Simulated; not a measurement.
HfO2:

```
Hf O
1.0
     3.55802    0.00000    0.00000
     0.00000    3.55802    0.00000
     0.00000    0.00000    5.17186
Hf O
2 4
Cartesian
  0.0000 0.0000 0.0000
  1.7790 1.7790 2.5859
  0.0000 1.7790 1.0199
  1.7790 0.0000 1.5660
  1.7790 0.0000 4.1519
  0.0000 1.7790 3.6059
```

Measurements of this composition are mostly on another form, of space group No. 14.

Base run:

```yaml
Program: an electronic-structure code
Functional: LDA
Potentials_or_basis: all-electron LAPW, scalar-relativistic
Cutoff: 409 eV (chosen from the basis error)
Basis_error_allowed: 0.002 eV/atom
k_mesh: 8 × 8 × 5
Occupations: fermi-dirac, width 0.05 eV
Spin: no spin polarisation
```

Its results: band gap on the k mesh 4.56 eV, indirect (least direct gap 4.62 eV); pressure -4.6 GPa; largest force 0.031 eV/Å.

Question: The run is repeated on the same cell with these changes: functional from LDA to r2SCAN. What comes out?

Answer: Band gap on the k mesh 5.31 eV, indirect (least direct gap 5.38 eV); pressure 4.1 GPa; largest force 0.062 eV/Å.

r2SCAN gives the wider gap, since meta-GGAs in the generalised Kohn-Sham scheme recover part of the derivative discontinuity.

Caveats: spin-orbit coupling is left out, which moves the levels of the heavy elements.

Wall times with 6 atoms in the input: r2SCAN band structure, 20 s; LDA band structure, 20 s. They ran on 4 threads of Intel Xeon 6975P-C (Granite Rapids). The times give a sense of scale, and aren't a controlled comparison. The hosts were shared, so the times are rough. The program was a development build.
